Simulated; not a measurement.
## Computed properties of ScS

```yaml
crystal:
  lattice:
    - [0.00000, 2.58300, 2.58300]
    - [2.58300, 0.00000, 2.58300]
    - [2.58300, 2.58300, 0.00000]
  atoms:
    - { symbol: Sc, position: [0.50000, 0.50000, 0.50000] }
    - { symbol: S, position: [0.00000, 0.00000, 0.00000] }
```

Atoms are numbered in the order listed.

The cell is COD entry 1539525, as deposited and not checked against the literature; nothing was relaxed.

Spin polarisation is left out, and whether a magnetic state lies lower isn't shown here.

Methods: DFT, PBE, all-electron LAPW, scalar-relativistic; DFT, PBE, PAW with the program's default frozen-core files, scalar-relativistic.

For LAPW: a Γ-centred 10×10×10 k mesh, Fermi–Dirac smearing of 0.02 eV, basis error target 0.25 meV/atom, no spin polarisation. PAW takes a cutoff of 420 eV at this cell. The runs share mesh, smearing and spin set-up. Values come from LAPW unless marked.

```yaml
Band_gap: "none: with an odd electron count and no spin polarisation the bands can't all be full, a metal in this set-up (spin order or a larger cell could open a gap)"
Density_of_states_at_the_Fermi_level_0.2_eV_bin: 1.07 states/eV per cell
Volume_per_atom: 17.23 Å³
```

**Question.** Predict this quantity. Bader charges (from the PAW run).

**Answer.** Sc1 +1.55, S2 -1.55 e.

**Question.** Löwdin charges (with 0.11 e of the cell spilling out of the atomic basis, so their sizes and signs hang on that basis): what does the calculation give?

**Answer.** Sc1 0.53, S2 -0.42 e.

**Question.** Predict this quantity. Pressure at this cell.

**Answer.** 3.12 GPa.

Run times: of two timed runs behind this (inputs of 2 atoms), the shorter took 16 s of wall time and the longer 19 s, on one thread (processor not recorded). The program was a development build.
